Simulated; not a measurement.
# TaS2 (P-3m1): a series of runs

One crystal, TaS2, is run at these levels: PBE+D3(BJ)+U, LC-wPBE; tasks: atomic charges, relaxation of cell and atoms.

Everything below comes from runs of the program. Logs are shortened: lines on timing, memory, paths and dates and some standing lists are left out, and cuts for length are marked.

## 1. Starting point

The structure is trigonal, space group P-3m1 (No. 164). The conventional cell has a = 3.350 Å, b = 3.350 Å, c = 5.860 Å, α = 90.00°, β = 90.00°, γ = 120.00°. Ta (site symmetry -3m) is surrounded by 6 S at 2.43 Å. S (site symmetry 3m) is surrounded by 3 Ta at 2.43 Å.

## 2. Atomic charges, PBE+D3(BJ)+U, spin-orbit coupling, no magnetisation (atoms moved at random, drawn with an rms of 0.05 Å)

run.py reads:

```python
import json

import ase.io
import numpy as np

import dft as az

atoms = ase.io.read("POSCAR", format="vasp")

calculation = (
    az.Crystal.from_ase(atoms)
    .calculation()
    .kpoints(9, 9, 5)
    .functional("pbe", dispersion="d3bj")
    .pseudopotentials(kind="nc_fr")
    .hubbard(projectors="ortho-atomic")
    .hubbard("Ta", "d", u_eff=2.0)
    .spin("noncollinear", soc=True)
    .occupations(method="methfessel_paxton", width=0.1)
    .populations(orbitals="intrinsic")
    .forces()
    .stress()
    .band_table(publish=True)
)
outcome = calculation.run(threads=2, events_out="events.jsonl")

report = outcome.report
for line in open("events.jsonl"):
    event = json.loads(line)
    if event["event"] == "scf_iter":
        d = event["data"]
        print(f"SCF {d['iter']:3d}  HF = {d['harris_foulkes_ev']:.6f} eV  dr2 = {d['dr2_ev']:.2e} eV")
    elif event["event"] in ("relax_step", "md_step"):
        d = event["data"]
        print(f"{event['event']} {d['step']:3d}  E = {d['lagrangian_ev']:.6f} eV")
np.set_printoptions(precision=5, suppress=True, linewidth=110)
print("converged:", report["converged"], "after", report["n_iterations"], "iterations")
print(f"free energy {report['free_energy_ev']:.6f} eV, Fermi level {report['fermi_energy_ev']:.4f} eV")
for key in ("band_edges_ev", "magnetization_mub", "site_moments_mub", "site_moments_nc_mub", "forces_ev_ang",
                "stress_gpa"):
    if report.get(key) is not None:
        print(key, np.array(report[key]), sep="\n")
```

POSCAR reads:

```
TaS2
1.0
    3.3500000000      0.0000000000      0.0000000000
   -1.6750000000      2.9011851027      0.0000000000
    0.0000000000      0.0000000000      5.8600000000
Ta S
1 2
Direct
   -0.0019060000      0.0038580000      0.0046700000
    0.6477510000      0.3305310000      0.7505790000
    0.3260020000      0.6573230000      0.2459170000
```

Potentials or basis: NC.

The run is started by

```bash
python run.py
```

What it wrote:

```text
DeckWarning: basis.ecutwfc = 789.130201 eV, auto-derived from the records' recommended cutoffs: set by Ta (normal level)
PlacementWarning: RAYON_NUM_THREADS=2 ignored (pool sized by the plan → 2); use plan(threads=…)
SCF   1  HF = -2378.479510 eV  dr2 = 5.05e+00 eV
SCF   2  HF = -2378.081568 eV  dr2 = 2.93e+00 eV
SCF   3  HF = -2377.511043 eV  dr2 = 1.24e-01 eV
SCF   4  HF = -2377.492796 eV  dr2 = 3.04e-02 eV
SCF   5  HF = -2377.492424 eV  dr2 = 1.24e-03 eV
SCF   6  HF = -2377.493976 eV  dr2 = 9.25e-05 eV
SCF   7  HF = -2377.494144 eV  dr2 = 1.22e-05 eV
SCF   8  HF = -2377.494158 eV  dr2 = 1.91e-06 eV
SCF   9  HF = -2377.494158 eV  dr2 = 7.35e-08 eV
converged: True after 9 iterations
free energy -2377.494158 eV, Fermi level 10.7894 eV
magnetization_mub
0.0
site_moments_nc_mub
[[0. 0. 0.]
 [0. 0. 0.]
 [0. 0. 0.]]
forces_ev_ang
[[-0.23305 -0.3887  -0.97428]
 [ 0.34676  0.08127 -1.09223]
 [-0.1137   0.30745  2.06649]]
stress_gpa
[[ 5.85735  0.94355 -1.80596]
 [ 0.94355  7.10854  0.833  ]
 [-1.80596  0.833   11.07174]]
```

populations.tsv:

```text
# site	symbol	l	j	q
# orbitals = intrinsic
# n_electrons = 25.000000
# spilling = 0.000000
# projection_atom_Ta: [Kr 4d10 4f14] 5s2 5p6 5d3 6s2
# projection_atom_S: [Ne] 3s2 3p4
0	Ta	0_5S	0.5	1.968337
0	Ta	0_6S	0.5	0.611205
0	Ta	1_5P	0.5	1.999382
0	Ta	1_5P	1.5	3.997746
0	Ta	2_5D	1.5	1.674582
0	Ta	2_5D	2.5	2.247041
1	S	0_3S	0.5	1.754855
1	S	1_3P	0.5	1.519217
1	S	1_3P	1.5	2.991985
2	S	0_3S	0.5	1.732014
2	S	1_3P	0.5	1.516981
2	S	1_3P	1.5	2.986654
```

occupation_matrices:

```text
# The occupation matrices of the corrected shells as a run of the program 0.0.0 ended. An entry of
# hamiltonian.hubbard.sites starts from them by `starting_ns: <path of this file>`, where that key's refused
# combinations let it.
# Free energy -2377.494158 eV.
# The run's exchange-correlation field stayed zero: of a block whose spins time reversal moves by no more than
# 0.02 (the Frobenius norm) the part of them that it moves is left out, and with it a current that it moves by no more.
format: dft-occupation-matrices/1
state: converged
spin: noncollinear
projectors: ortho-atomic
projection_frame: j_resolved
lattice: # Å
  - [3.35, 0.0, 0.0]
  - [-1.675, 2.9011851027, 0.0]
  - [0.0, 0.0, 5.86]
atoms: # fractions of the lattice vectors
  - {symbol: Ta, position: [-0.0019060000000000001, 0.003858, 0.00467]}
  - {symbol: S, position: [0.647751, 0.330531, 0.750579]}
  - {symbol: S, position: [0.32600199999999996, 0.657323, 0.245917]}
sites: # a site counts the atoms from 0
  - {site: 0, l: d, shell: 5, starting_ns: [{occupation_matrix: site0_d}]} # 3.858 electrons, moment (0.000, 0.000, 0.000) μ_B, filled orbitals 0
occupation_matrices: # on the real harmonics m = 0, +1, -1, ... of the Cartesian axes; of spinors up first
  site0_d:
    spinor_matrix:
      - [[0.3576253753588634, -2.51864899750057e-38], [-0.0027179090307633026, 0.00014534518902052692], [0.002693413820062601, -8.689986009671567e-5], [-0.002675262410906358, -0.00021140552974366827], [0.0030392743328010734, -0.0002945470382144492], [0.0, 0.0], [-0.016866566720102658, 0.00026260191538625253], [-0.00025215450803732796, 0.017529069225170266], [0.0006856493990523897, -0.006447841771654082], [0.005356566047424918, -0.0007212831438246237]]
      - [[-0.0027179090307633026, -0.00014534518902052692], [0.41806158996110243, 0.0], [0.0037442380521958488, 0.006469279437045828], [0.0001808349488804686, 0.0029068551497077907], [0.02087252402692958, -8.876237382237697e-5], [0.016866566720102658, -0.00026260191538625253], [0.0, 0.0], [0.0005527555972433304, -0.0004932279925646129], [-0.007788854048950682, 0.0003323048067691305], [5.105485388033775e-5, 0.007260198288045907]]
      - [[0.002693413820062601, 8.689986009671567e-5], [0.0037442380521958488, -0.006469279437045828], [0.42289931499863254, 0.0], [0.019966461978402045, 0.00010211276236071456], [3.3241180800324205e-5, -0.0030085840270815487], [0.00025215450803732796, -0.017529069225170266], [-0.0005527555972433304, 0.0004932279925646129], [0.0, 0.0], [1.9814211354996557e-6, -0.007193276743319609], [-0.006792221810283734, -0.00040737123936156563]]
      - [[-0.002675262410906358, 0.00021140552974366827], [0.0001808349488804686, -0.0029068551497077907], [0.019966461978402045, -0.00010211276236071456], [0.3668233109787517, 1.3688382801003987e-37], [0.0023871342229040476, 0.01700288945463175], [-0.0006856493990523897, 0.006447841771654082], [0.007788854048950682, -0.0003323048067691305], [-1.9814211354996557e-6, 0.007193276743319609], [0.0, 0.0], [-0.00041178738972586605, 9.11278518818115e-5]]
      - [[0.0030392743328010734, 0.0002945470382144492], [0.02087252402692958, 8.876237382237697e-5], [3.3241180800324205e-5, 0.0030085840270815487], [0.0023871342229040476, -0.01700288945463175], [0.3636430103076542, 0.0], [-0.005356566047424918, 0.0007212831438246237], [-5.105485388033775e-5, -0.007260198288045907], [0.006792221810283734, 0.00040737123936156563], [0.00041178738972586605, -9.11278518818115e-5], [0.0, 0.0]]
      - [[0.0, 0.0], [0.016866566720102658, 0.00026260191538625253], [0.00025215450803732796, 0.017529069225170266], [-0.0006856493990523897, -0.006447841771654082], [-0.005356566047424918, -0.0007212831438246237], [0.3576253753588634, 2.51864899750057e-38], [-0.0027179090307633026, -0.00014534518902052692], [0.002693413820062601, 8.689986009671567e-5], [-0.002675262410906358, 0.00021140552974366827], [0.0030392743328010734, 0.0002945470382144492]]
      - [[-0.016866566720102658, -0.00026260191538625253], [0.0, 0.0], [-0.0005527555972433304, -0.0004932279925646129], [0.007788854048950682, 0.0003323048067691305], [-5.105485388033775e-5, 0.007260198288045907], [-0.0027179090307633026, 0.00014534518902052692], [0.41806158996110243, 0.0], [0.0037442380521958488, -0.006469279437045828], [0.0001808349488804686, -0.0029068551497077907], [0.02087252402692958, 8.876237382237697e-5]]
      - [[-0.00025215450803732796, -0.017529069225170266], [0.0005527555972433304, 0.0004932279925646129], [0.0, 0.0], [-1.9814211354996557e-6, -0.007193276743319609], [0.006792221810283734, -0.00040737123936156563], [0.002693413820062601, -8.689986009671567e-5], [0.0037442380521958488, 0.006469279437045828], [0.42289931499863254, 0.0], [0.019966461978402045, -0.00010211276236071456], [3.3241180800324205e-5, 0.0030085840270815487]]
      - [[0.0006856493990523897, 0.006447841771654082], [-0.007788854048950682, -0.0003323048067691305], [1.9814211354996557e-6, 0.007193276743319609], [0.0, 0.0], [0.00041178738972586605, 9.11278518818115e-5], [-0.002675262410906358, -0.00021140552974366827], [0.0001808349488804686, 0.0029068551497077907], [0.019966461978402045, 0.00010211276236071456], [0.3668233109787517, -1.3688382801003987e-37], [0.0023871342229040476, -0.01700288945463175]]
      - [[0.005356566047424918, 0.0007212831438246237], [5.105485388033775e-5, -0.007260198288045907], [-0.006792221810283734, 0.00040737123936156563], [-0.00041178738972586605, -9.11278518818115e-5], [0.0, 0.0], [0.0030392743328010734, -0.0002945470382144492], [0.02087252402692958, -8.876237382237697e-5], [3.3241180800324205e-5, -0.0030085840270815487], [0.0023871342229040476, 0.01700288945463175], [0.3636430103076542, 0.0]]
```

It took 3.3 min on 2 threads of Arm Neoverse V1, shared host; peak memory 2.6 GiB.

Results:

| Item | Value |
| --- | --- |
| Free energy | -2377.4942 eV |
| Pressure | 8.0 GPa |
| Largest force | 2.092 eV/Å |
| Band gap on the k mesh | none (metal or under the smearing width) |

Forces in eV/Å, atoms in the order of the input:
```
Ta  -0.233 -0.389 -0.974
S    0.347  0.081 -1.092
S   -0.114  0.307  2.066
```

Stress tensor (GPa, compression positive):
```
 5.86  0.94 -1.81
 0.94  7.11  0.83
-1.81  0.83 11.07
```

Caveat: U without spin polarisation on a metal has little footing; pairwise dispersion overbinds metals, which lowers pressure and volume.

## 3. Relaxation of cell and atoms, LC-wPBE

input.yaml reads:

```yaml
crystal:
  lattice:
    - [3.35, 0.0, 0.0]
    - [-1.675, 2.9011851027, 0.0]
    - [0.0, 0.0, 5.86]
  atoms:
    - { symbol: Ta, position: [0.0, 0.0, 0.0] }
    - { symbol: S, position: [0.6666666667, 0.3333333333, 0.75] }
    - { symbol: S, position: [0.3333333333, 0.6666666667, 0.25] }
hamiltonian:
  xc: lc_wpbe
  pseudopotentials: { kind: paw }
kpoints:
  mp_grid: { grid: [5, 5, 3] }
scf:
  occupations: { method: fermi_dirac, width: 0.05 }
output:
  forces: true
  stress: true
  write_density: true
  write_potential: true
  elf: true
  volumetric_format: npy
relax:
  f_tol: 0.01
  max_steps: 40
  cell: { stress_tol: 0.05 }
```

Potentials or basis: built-in PAW.

The run is started by

```bash
dft run input.yaml --threads 2 --pin off --max-ram 5632MiB --backend cpu --events-out ev --progress --plain --runs-dir out
```

Wall time 2.1 min (2 threads of Intel Xeon 6975P-C (Granite Rapids), shared host); peak memory 1.2 GiB.

Results (log left out):

| Property | Result |
| --- | --- |
| Free energy | -11732.2488 eV |
| Relaxed volume | 21.10 Å³/atom |
| Relaxed cell | a = 3.345 Å, b = 3.345 Å, c = 6.531 Å, α = 90.00°, β = 90.00°, γ = 120.00° |
| Space group after relaxing (to 0.05 Å) | P-3m1 (No. 164) |
| Energy gained by relaxing | 16.2 meV/atom |
| Ionic steps | 11 |
| Pressure after relaxing | 0.0 GPa |
| Band gap on the k mesh | none (metal or under the smearing width) |

Step by step:
```tsv
step	energy change (eV)	largest force (eV/Å)	volume (Å³)
1	0.0000	0.6107	56.95
2	-0.0156	0.6058	58.51
3	-0.0428	0.0172	60.75
4	-0.0448	0.0346	61.04
5	-0.0457	0.0244	61.71
6	-0.0459	0.0010	62.25
7	-0.0459	0.0022	62.53
8	-0.0484	0.0014	62.53
9	-0.0484	0.0020	63.11
10	-0.0484	0.0002	63.29
11	-0.0486	0.0002	63.29
```

Final structure:
```
Ta S
1.0
     3.34506    0.00000    0.00000
    -1.67253    2.89691    0.00000
     0.00000    0.00000    6.53150
Ta S
1 2
Direct
  0.00000 0.00000 0.00000
  0.66667 0.33333 0.76991
  0.33333 0.66667 0.23009
```

Levels at points of the mesh, in eV from the Fermi level:
| k point | band 8 | band 9 | band 10 | band 11 | band 12 | band 13 | band 14 | band 15 |
| --- | --- | --- | --- | --- | --- | --- | --- | --- |
| (0.00, 0.00, 0.00) | -8.45 | -8.45 | -5.86 | -4.04 | -4.04 | 0.67 | 0.67 | 1.37 |

Caveat: the k mesh is coarse (spacing up to 0.43 Å⁻¹), so the values aren't converged, least of all with exact exchange; the plane-wave basis is chosen anew once the cell has moved, so the energies of steps on either side of that aren't comparable; the volume moved by +11 % from the deposited cell, more than functionals usually miss; the PAW data sets come from PBE, with cores solved anew for the run's functional, which leaves a small shift of forces and pressure.
